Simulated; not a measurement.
**Zr2Se3S3 (Pm) by several functionals**

All numbers come from a PAW code. The values are computed, non-magnetic, and not measurements.

Zr2Se3S3 (Pm) from a database of computed structures, relaxed with r2SCAN+rVV10. Space group Pm (No. 6), monoclinic; conventional cell a = 5.349 Å, b = 3.710 Å, c = 9.329 Å, β = 97.8°, 22.93 Å³ an atom. Zr has 2 S at 2.61 Å and 6 Se at 2.74–2.85 Å; Zr has 4 S at 2.61–2.62 Å and 4 Se at 2.73–2.84 Å; Se has 1 S at 2.22 Å and 2 Zr at 2.74 Å; Se has 4 Zr at 2.73–2.85 Å; Se has 4 Zr at 2.74–2.84 Å; S has 1 S at 2.08 Å and 2 Zr at 2.62 Å; S has 1 Se at 2.22 Å and 2 Zr at 2.61 Å; S has 1 S at 2.08 Å and 2 Zr at 2.61 Å.

```cif
data_structure
_symmetry_space_group_name_H-M 'P 1'
_symmetry_Int_Tables_number 1
_cell_length_a 5.3493
_cell_length_b 3.7099
_cell_length_c 9.3287
_cell_angle_alpha 90.000
_cell_angle_beta 97.791
_cell_angle_gamma 90.000
_cell_volume 183.43
loop_
_atom_site_label
_atom_site_type_symbol
_atom_site_fract_x
_atom_site_fract_y
_atom_site_fract_z
_atom_site_occupancy
Zr1 Zr 0.71324 0.50000 0.34054 1
Zr2 Zr 0.28677 0.00000 0.66226 1
Se1 Se 0.46224 0.00000 0.15763 1
Se2 Se 0.23690 0.50000 0.44481 1
Se3 Se 0.76230 0.00000 0.55849 1
S1 S 0.13520 0.50000 0.82951 1
S2 S 0.88104 0.00000 0.18133 1
S3 S 0.52230 0.50000 0.82543 1
```

On this one geometry the levels give:
```csv
level,k mesh,gap (eV),kind,edges,least direct gap (eV),rough cost
PBE,6×8×4,0.55,indirect,Γ → B,0.62,90 core-seconds
PBE+SOC,6×8×4,0.50,indirect,Γ → B,0.57,9 core-minutes
r2SCAN,6×8×4,0.90,indirect,Γ → B,0.97,100 core-seconds
HSE06,4×4×2,1.29,indirect,Γ → B,1.37,9 core-minutes
PBE0,4×4×2,1.99,indirect,Γ → B,2.06,12 core-minutes
```
PBE, PBE+SOC: smearing of 0.02 eV; the others have fixed occupations.
Wave cutoffs: 420 eV, 500 eV (r2SCAN).
Costs come from shared machines and give only the order; PBE's includes the band path. The runs had 4 threads of Intel(R) Xeon(R) Platinum 8488C (Sapphire Rapids) (shared host).

The HSE06 gap is indirect, 1.29 eV (Γ to B), below the direct gap of 1.37 eV at B. Spin-orbit coupling changes the PBE gap by -0.045 eV, to 0.50 eV.

r2SCAN covers 47 % of the step from PBE to HSE06, while HSE06 needs about 6 times r2SCAN's rough cost (on a coarser mesh). Spin-orbit coupling moves PBE's least or direct gap by up to 0.050 eV, so it can be left out where a tenth of an eV counts. Among these functionals the gap stays indirect.

Only the levels marked +SOC include spin-orbit coupling.
